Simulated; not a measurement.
NbAs2:

```
CELL_PARAMETERS angstrom
4.68400 -1.69800 0.00000
4.68400 1.69800 0.00000
-3.83093 0.00000 6.79326
ATOMIC_POSITIONS crystal
Nb 0.84260 0.84260 0.80350
Nb 0.15740 0.15740 0.19650
As 0.14000 0.14000 0.52800
As 0.86000 0.86000 0.47200
As 0.59410 0.59410 0.89160
As 0.40590 0.40590 0.10840
```

Base run:

| Quantity | Value |
| --- | --- |
| Program | unnamed code |
| Functional | PBEsol |
| Potentials or basis | built-in PAW |
| Cutoff | 420 eV |
| Density cutoff | 1680 eV |
| k mesh | 9 × 9 × 4 |
| Occupations | fermi-dirac, width 0.05 eV |
| Spin | no spin polarisation |

Its results: band gap on the k mesh none (metal or under the smearing width); pressure -2.4 GPa; largest force 0.195 eV/Å.

**Question.** After a change of settings the same cell gave: band gap on the k mesh none (metal or under the smearing width); pressure 1.3 GPa; largest force 0.172 eV/Å. Which change was it?
A. hubbard terms from none to Nb d U = 1 eV; hubbard projectors from none to ortho-atomic (the default)
B. spin from no spin polarisation to spin-orbit coupling, no magnetisation; potential files from those of the base run to others of the same set
C. functional from PBEsol to r2SCAN; cutoff from 420 eV to 500 eV; density cutoff from 1680 eV to 2000 eV
D. k mesh from 9 × 9 × 4 to 8 × 8 × 4

**Answer.** C.

Caveats: the PAW data sets come from PBE, with cores solved anew for the run's functional, which leaves a small shift of forces and pressure; the density of states is complete only up to the lowest level of the last band computed.

Not every run made on this cell is shown here.

Run times: 14 timed runs behind this (inputs of 6 atoms) took 18 s to 7.1 min of wall time each (median 24 s), on 2 threads of various AMD EPYC and Arm Neoverse processors, plus one NVIDIA H100 GPU for 2 of the runs. Among them: PBEsol band structure with spin-orbit coupling, 7.1 min on 2 threads. The hosts were shared, so the times are rough. The program was a development build.
